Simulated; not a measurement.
**Two runs on LaAs**

Structure from Materials Project entry mp-708 (possibly hypothetical), not relaxed further. The listed cell was then made from it by scaling, straining or moving an atom.

First run: DFT, PBEsol, all-electron LAPW, scalar-relativistic.

Command: `dft run input.yaml --threads 1 --pin off --max-ram 2048MiB --backend cpu --events-out ev --progress --plain --runs-dir out` The run took about 31 s on 1 thread of a shared machine.

```yaml
crystal:
  lattice:
    - [-0.061981692, 3.0680937517, 3.0680937517]
    - [3.0680937517, -0.061981692, 3.0680937517]
    - [3.0680937517, 3.0680937517, -0.061981692]
  atoms:
    - { symbol: La, position: [0.0, 0.0, 0.0] }
    - { symbol: As, position: [0.5, 0.5, 0.5] }
kpoints:
  mp_grid: { grid: [10, 10, 10] }
scf:
  occupations: { method: fermi_dirac, width: 0.05 }
hamiltonian:
  xc: pbesol
  pseudopotentials: { kind: all_electron, lapw: { basis_error: 0.001 } }
output:
  forces: true
  stress: true
  eigenvalues: true
```

Result: converged; pressure -2.78 GPa; no gap on the k mesh; 9 SCF iterations.

No spin–orbit coupling, which matters for the heavy atoms here.

The input is then changed:

```diff
@@ -8,5 +8,5 @@
     - { symbol: As, position: [0.5, 0.5, 0.5] }
 kpoints:
-  mp_grid: { grid: [10, 10, 10] }
+  mp_grid: { grid: [8, 8, 8] }
 scf:
   occupations: { method: fermi_dirac, width: 0.05 }
@@ -14,4 +14,5 @@
   xc: pbesol
   pseudopotentials: { kind: all_electron, lapw: { basis_error: 0.001 } }
+  dispersion: d3bjatm
 output:
   forces: true
```

(1) What does the second run give?

Results:

(1) It converged; pressure -4.95 GPa; no gap on the k mesh; 9 SCF iterations.
